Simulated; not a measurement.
**Property card for KCrSe₂**

These are results of DFT PBE, scalar-relativistic, plane waves, PAW, not measurements.

Settings: cutoff 420 eV, Γ-centred mesh 9×9×9 on the computed 4-atom cell, Gaussian smearing of 0.02 eV; collinear spin from starting moments 0 3.21 0 0 μB.

The structure is relaxed at this level of theory with its symmetry kept. Whether it is the stable form of this composition wasn't checked.

```yaml
crystal:
  lattice:
    - [1.92960, 1.11406, 7.40296]
    - [-1.92960, 1.11406, 7.40296]
    - [0.00000, -2.22811, 7.40296]
  atoms:
    - { symbol: K, position: [0.00000, 0.00000, 0.00000] }
    - { symbol: Cr, position: [0.50000, 0.50000, 0.50000] }
    - { symbol: Se, position: [0.77399, 0.77399, 0.77399] }
    - { symbol: Se, position: [0.22601, 0.22601, 0.22601] }
```

| Item | Value |
| --- | --- |
| Space group | R-3m (No. 166) |
| Volume per atom | 23.87 Å³ |
| Formation energy from the elements' standard states (uncorrected) | -0.828 eV/atom |
| Kohn–Sham band gap | 0.94 eV, indirect from (0.427, 0.495, -0.432) to (0.214, 0.214, 0.461) |
| Löwdin character of the top 1 eV of the valence band | Cr 3d 55 %, Se 4p 41 % |
| Löwdin character of the lowest 1 eV of the conduction band | Cr 3d 62 %, Se 4p 28 %, unprojected 4 % (semilocal functionals without a Hubbard U place empty 3d levels too low) |
| Electron masses at the edge by Cartesian direction of the standard setting (m_e; degenerate bands sorted by energy; no spin-orbit coupling) | x: 0.46; y: 0.28; z: 0.63 |
| Hole masses at the edge by Cartesian direction of the standard setting (m_e; degenerate bands sorted by energy; no spin-orbit coupling) | x: 3.1; y: 1.1; z: 5.9 |
| Bulk modulus | 45 GPa |
| Its pressure derivative | 4.6 |
| Bader charges (e) | K (1 in the cell) 0.76, Cr (1 in the cell) 1.16, Se (2 in the cell) -0.96 |
| Total moment | 3.00 μB per cell |
| Site moments (μB; atoms counted from 1 over the whole cell) | Cr (atom 2) 2.92, Se (atom 3) -0.09, Se (atom 4) -0.09 |

Only this magnetic start was tried.

2 further runs of this set didn't finish or converge.

Time and hardware: 11 of the runs behind this took 4.4 s to 2.2 min of wall time each (median 90 s), on one thread (processor not recorded). Launch command of the longest: `dft run input.yaml --threads 1 --pin off --max-ram 2560MiB --backend cpu --events-out ev --progress --plain --runs-dir out`. The program was a development build.
